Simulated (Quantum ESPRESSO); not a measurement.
TaRu under changes of volume

One of the cells (15.794 Å³/atom); the others are scaled copies at fixed shape and fractional positions:

```xyz
2
Lattice="3.0530 0.0000 0.0000 0.0000 3.0530 0.0000 0.0000 0.0000 3.3890" Properties=species:S:1:pos:R:3 pbc="T T T"
Ta    1.5265    1.5265    1.6945
Ru    0.0000    0.0000    0.0000
```

```yaml
Program: Quantum ESPRESSO 7.5
Functional: r2SCAN
Potentials_or_basis: SG15 PBE 1.2
Cutoff: 1020 eV
Density_cutoff: 4082 eV
k_mesh: 5 × 5 × 4
Occupations: fermi-dirac, width 0.05 eV
Spin: no spin polarisation
```

```tsv
volume (Å³/atom)	energy over the lowest point (meV/atom)	pressure (GPa)
14.846	13.30	9.3
15.162	0.81	3.1
15.478	0.00	-2.6
15.794	9.92	-7.7
16.110	?	?
16.426	58.20	-16.6
16.742	94.72	-20.4
```

**Question.** What does the run at 16.110 Å³/atom give?

**Answer.** Energy over the lowest point 29.64 meV/atom; pressure -12.4 GPa.

Worked out: A Birch-Murnaghan fit of order 3 (a polynomial in V^(-2/3)) to the other rows has its minimum at 15.34 Å³/atom with B0 = V·E''(V) = 275 GPa and B' = 3.6 at fixed shape and positions, which overstates the stiffness. It gives 29.63 meV/atom at 16.110 Å³/atom, against the run's 29.64, and -dE/dV = -12.3 GPa, against -12.4.

Energies are extrapolated to zero smearing.

Caveats: all runs use coarse meshes; the potentials were made for another functional, which shifts forces and pressure.

Timing: 7 timed runs behind this (r2SCAN single point; inputs of 2 atoms) took 89 s to 1.9 min of wall time each (median 1.8 min), on 2 MPI ranks of Arm Neoverse V2. Launch command: `OMP_NUM_THREADS=1 mpirun -n 2 pw.x -nk 2 -in pw.in > pw.out`. The hosts were shared with other jobs, which can slow a run.
